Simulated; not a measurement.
## Two runs on LiPt

The cell is the one relaxed in the Materials Project (mp-11807), not relaxed further here; entries there can be hypothetical. The listed cell was then made from it by scaling, straining or moving an atom.

First run: DFT, PBE, all-electron LAPW, scalar-relativistic.

Command: `dft run input.yaml --threads 1 --pin off --max-ram 2048MiB --backend cpu --events-out ev --progress --plain --runs-dir out` The run took 2.8 min on 1 thread of Arm Neoverse V2 (shared host), peak memory 1.3 GiB.

```yaml
crystal:
  lattice:
    - [2.746276649, 0.0137313832, 0.0]
    - [-1.3612465978, 2.3714796522, 0.0]
    - [0.0, 0.0, 4.17046502]
  atoms:
    - { symbol: Li, position: [0.0, 0.0, 0.5] }
    - { symbol: Pt, position: [0.6666666667, 0.3333333333, 0.0] }
kpoints:
  mp_grid: { grid: [14, 14, 8] }
scf:
  occupations: { method: fermi_dirac, width: 0.03 }
hamiltonian:
  xc: pbe
  pseudopotentials: { kind: all_electron, lapw: { basis_error: 0.0005 } }
output:
  forces: true
  stress: true
  eigenvalues: true
```

Result: converged; pressure 2.48 GPa; largest force 0.018 eV/Å; 8 SCF iterations.

Spin polarisation is left out, and whether a magnetic state lies lower isn't shown here.

No spin–orbit coupling, which matters for the heavy atoms here.

The input is then changed:

```diff
@@ -10,5 +10,5 @@
   mp_grid: { grid: [14, 14, 8] }
 scf:
-  occupations: { method: fermi_dirac, width: 0.03 }
+  occupations: { method: fermi_dirac, width: 0.005 }
 hamiltonian:
   xc: pbe
```

**Question.** Predict the outcome of the changed run.

**Answer.** It converged; energy at zero smearing +0.1 meV/atom from the first run; pressure 2.49 GPa; largest force 0.020 eV/Å; 8 SCF iterations.
